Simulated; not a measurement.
AgNO3: one input, then a changed one

The geometry is COD entry 2105347, unchecked; take it as a test cell.

First run: DFT, r2SCAN, PAW with the program's default frozen-core files, scalar-relativistic.

Command: `dft run input.yaml --threads 2 --pin off --max-ram 5120MiB --backend cpu --events-out ev --progress --plain --runs-dir out` The run took about 57 s on 2 threads of a shared machine.

```yaml
crystal:
  lattice:
    - [2.598, 1.4999559994, 2.83]
    - [-2.598, 1.4999559994, 2.83]
    - [0.0, -2.9999119987, 2.83]
  atoms:
    - { symbol: Ag, position: [0.0, 0.0, 0.0] }
    - { symbol: "N", position: [0.4269, 0.4269, 0.4269] }
    - { symbol: O, position: [0.5573, 0.1571, 0.5573] }
    - { symbol: O, position: [0.5573, 0.5573, 0.1571] }
    - { symbol: O, position: [0.1571, 0.5573, 0.5573] }
kpoints:
  mp_grid: { grid: [5, 5, 5] }
  band_path:
    path:
      - [0.0, 0.0, 0.0]
      - [0.5, 0.5, 0.5]
      - [0.6460526831, 0.3539473169, 0.5]
      - [0.5, -0.3539473169, 0.3539473169]
      - [0.5, 0.0, 0.0]
      - [0.0, 0.0, 0.0]
      - [0.4269736585, -0.4269736585, 0.0]
      - [0.5730263415, 0.0, 0.4269736585]
      - [0.5, 0.0, 0.5]
    npoints: 14
scf:
  occupations: { method: fermi_dirac, width: 0.02 }
hamiltonian:
  xc: r2scan
  pseudopotentials: { kind: paw }
output:
  forces: true
  stress: true
  eigenvalues: true
  efg: { contact_densities: true }
  populations: true
  bader: true
  dos: { projected: true, de: 0.2, e_range: [-14, 8] }
  write_density: true
  write_potential: true
  elf: true
  volumetric_format: npy
```

Result: converged; pressure 9.84 GPa; largest force 4.566 eV/Å; gap on the k mesh 2.72 eV (the mesh can miss the band edges); 7 SCF iterations.

A second input differs as follows:

```diff
@@ -11,5 +11,5 @@
     - { symbol: O, position: [0.1571, 0.5573, 0.5573] }
 kpoints:
-  mp_grid: { grid: [5, 5, 5] }
+  mp_grid: { grid: [5, 4, 6] }
   band_path:
     path:
@@ -26,4 +26,5 @@
 scf:
   occupations: { method: fermi_dirac, width: 0.02 }
+  max_iter: 80
 hamiltonian:
   xc: r2scan
@@ -35,9 +36,3 @@
   efg: { contact_densities: true }
   populations: true
-  bader: true
-  dos: { projected: true, de: 0.2, e_range: [-14, 8] }
-  write_density: true
-  write_potential: true
-  elf: true
-  volumetric_format: npy
```

Q: Does the change harm the result?

A: Not here: the run converged; energy at zero smearing 0.0 meV/atom from the first run; pressure 9.84 GPa; largest force 4.567 eV/Å; gap on the k mesh 2.69 eV (the mesh can miss the band edges); 7 SCF iterations, so the odd setting did no harm in this case.
